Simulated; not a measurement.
I need a comparison of functionals at one structure of Ca2AsI, space group R-3m. Use the program's Python interface. Level of theory (first run): LDA, PAW, the default cutoff (420 eV here), 6×6×6 k-points, fixed occupations. The script varies functional: lda, blyp, pbesol.

`ca2asi.xyz`
```text
4
Lattice="2.1985 1.26930457 7.43 -2.1985 1.26930457 7.43 0.0 -2.53860913 7.43" Properties=species:S:1:pos:R:3 pbc="T T T"
Ca   -0.00000000    0.00000000    5.15567700
Ca    0.00000000    0.00000000   17.13432300
As    0.00000000    0.00000000   11.14500000
I     0.00000000    0.00000000    0.00000000
```

The script, `xc_ca2asi.py`:
```python
"""Functional comparison for Ca2AsI (totals differ with the potentials too)."""

import dft as az
import pandas as pd


def main() -> None:
    cell = az.Crystal.from_extxyz("ca2asi.xyz")

    calculation = cell.calculation().pseudopotentials("paw").kpoints(6).occupations("fixed").band_table()

    rows = []
    for value in ["lda", "blyp", "pbesol"]:
        data = calculation.functional(value).run(threads=1, backend="cpu").report
        rows.append((value, data["free_energy_ev"] / len(data["lattice"]["sites"]), data["n_iterations"], data["gap_by_band_count_ev"], data["n_kpoints"]))

    table = pd.DataFrame(rows, columns=["functional", "F/atom (eV)", "iterations", "gap by band count (eV)", "k-points"])
    print(table.round(5).to_string(index=False))


if __name__ == "__main__":
    main()
```

`python xc_ca2asi.py` gives:
```text
DeckWarning: basis.ecutwfc = 420 eV, auto-derived from the records' recommended cutoffs: set by Ca (normal level)
functional  F/atom (eV)  iterations  gap by band count (eV)  k-points
       lda  -3920.13799           7                 1.45688        32
      blyp  -4012.19549           7                 1.65677        32
    pbesol  -3959.61414           7                 1.48368        32
```
(Warnings from the package without file and line.)

Caveats:
- Semilocal gaps usually lie well under measured ones.
- The structure is a deposited one; some such entries were measured under pressure or heat, so a shift against it needn't be the functional's error alone.
- Levels are Kohn-Sham eigenvalues on this mesh, without spin-orbit coupling.
- Total energies of different functionals can't be compared; pressures, moments and gaps at this one structure can.
- Wall time of the script: 40 s on 1 thread of Arm Neoverse N1 (shared host), peak memory 0.53 GiB.
